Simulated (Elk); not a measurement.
The system is NaCl.

```
Cl Na
1.0
     0.00000    2.79406    2.79406
     2.79406    0.00000    2.79406
     2.79406    2.79406    0.00000
Cl Na
1 1
Direct
  0.50000 0.50000 0.50000
  0.00000 0.00000 0.00000
```

The cell is a database's computed one.

Base run:

| Property | Result |
| --- | --- |
| Program | Elk 11.2.3 (patched build) |
| Functional | LDA |
| Potentials or basis | APW+lo |
| rgkmax | 8 |
| k mesh | 8 × 8 × 8 |
| Occupations | fermi-dirac, width 0.05 eV |
| Spin | no spin polarisation |

Its results: band gap on the k mesh 4.81 eV, direct.

The run is repeated on the same cell with these changes: functional from LDA to PBEsol. What comes out?

Band gap on the k mesh 5.05 eV, direct.

Cost: of two timed runs behind this (inputs of 2 atoms), the shorter took 6.3 s of wall time and the longer 6.4 s, on 4 threads of Intel Xeon Platinum 8488C (Sapphire Rapids). The hosts were shared, so the times are rough.
